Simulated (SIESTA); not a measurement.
**Sn2Pt under changes of volume**

One of the cells (22.102 Å³/atom); the others are scaled copies at fixed shape and fractional positions:

```
CELL_PARAMETERS angstrom
0.00000 3.21250 3.21250
3.21250 0.00000 3.21250
3.21250 3.21250 0.00000
ATOMIC_POSITIONS crystal
Pt 0.00000 0.00000 0.00000
Sn 0.75000 0.75000 0.75000
Sn 0.25000 0.25000 0.25000
```

```yaml
Program: SIESTA 5.4.2
Functional: PBEsol
Potentials_or_basis: PseudoDojo 0.4 standard (PBEsol files)
Basis: DZP (energy shift 0.003 Ry; two zetas on semicore shells)
Grid_cutoff: 800 Ry
Energy_shift: 0.003 Ry
k_mesh: 7 × 7 × 7
Occupations: fermi-dirac, width 0.05 eV
Spin: no spin polarisation
```

```csv
volume (Å³/atom),energy over the lowest point (meV/atom),pressure (GPa)
20.776,?,?
21.218,41.39,9.0
21.660,20.58,6.1
22.102,7.36,3.6
22.544,0.68,1.4
22.986,0.00,-0.7
23.428,4.84,-2.4
```

Task: What does the run at 20.776 Å³/atom give?

Result: Energy over the lowest point 70.76 meV/atom; pressure 12.2 GPa.

Worked out: A Birch-Murnaghan fit of order 3 (a polynomial in V^(-2/3)) to the other rows has its minimum at 22.81 Å³/atom with B0 = V·E''(V) = 105 GPa and B' = 4.4. It gives 70.37 meV/atom at 20.776 Å³/atom, against the run's 70.76, and -dE/dV = 12.1 GPa, against 12.2.

Energies are extrapolated to zero smearing.

Caveats: short orbitals over semicore shells can move pressures by several GPa; the basis of atomic orbitals isn't converged, which shifts pressures, moduli and gaps.

Run times: 7 timed runs behind this (PBEsol single point; inputs of 3 atoms) took 79 s to 1.7 min of wall time each (median 92 s), on one thread of Arm Neoverse V2. Launch command of the longest: `siesta Sn2Pt.fdf > Sn2Pt.out 2>&1`. The hosts were shared, so the times are rough.
